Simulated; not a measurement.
NiPt under changes of volume

One of the cells (13.139 Å³/atom); the others are scaled copies at fixed shape and fractional positions:

```
CELL_PARAMETERS angstrom
2.70994 0.00000 0.00000
0.00000 2.70994 0.00000
0.00000 0.00000 3.57832
ATOMIC_POSITIONS crystal
Pt 0.00000 0.00000 0.00000
Ni 0.50000 0.50000 0.50000
```

The cell comes from a database or a generator and needn't be the stable form of this composition.

```yaml
Program: an electronic-structure code
Functional: PBEsol
Potentials_or_basis: built-in PAW
Cutoff: "420 eV (not typed: the program's choice for these potentials)"
k_mesh: 10 × 10 × 8
Occupations: fermi-dirac, width 0.05 eV
Spin: collinear spin, ferromagnetic start
Starting_moments: "[0.0, 1.0] μB"
```

```csv
volume (Å³/atom),energy over the lowest point (meV/atom),pressure (GPa),moment (μB per cell)
12.351,16.43,10.8,0.97
12.614,3.47,4.8,1.03
12.876,0.00,-0.6,1.07
13.139,4.99,-5.4,1.10
13.402,17.45,-9.6,1.12
13.665,36.52,-13.4,1.13
13.928,?,?,?
```

Question: What does the run at 13.928 Å³/atom give?

Answer: Energy over the lowest point 61.38 meV/atom; pressure -16.7 GPa; moment 1.15 μB per cell.

Worked out: A Birch-Murnaghan fit of order 3 (a polynomial in V^(-2/3)) to the other rows has its minimum at 12.85 Å³/atom with B0 = V·E''(V) = 254 GPa and B' = 4.9 at fixed shape and positions, which overstates the stiffness. It gives 61.46 meV/atom at 13.928 Å³/atom, against the run's 61.38, and -dE/dV = -16.8 GPa, against -16.7. A parabola through the other rows of the moment, of slope -0.0376 μB per Å³/atom there, extrapolates to 1.12 μB, against the run's 1.15.

Energies are extrapolated to zero smearing.

Caveats: the PAW data sets come from PBE, with cores solved anew for the run's functional, which leaves a small shift of forces and pressure.

Timing: 7 timed runs behind this (PBEsol single point; inputs of 2 atoms) needed 11 to 13 s of wall time each (median 12 s), on one thread of Intel Xeon at 2.3 GHz. Launch command: `dft run input.yaml --threads 1 --pin off --max-ram 3584MiB --backend cpu --events-out ev --progress --plain --runs-dir out`. The hosts were shared with other jobs. The program was a development build.
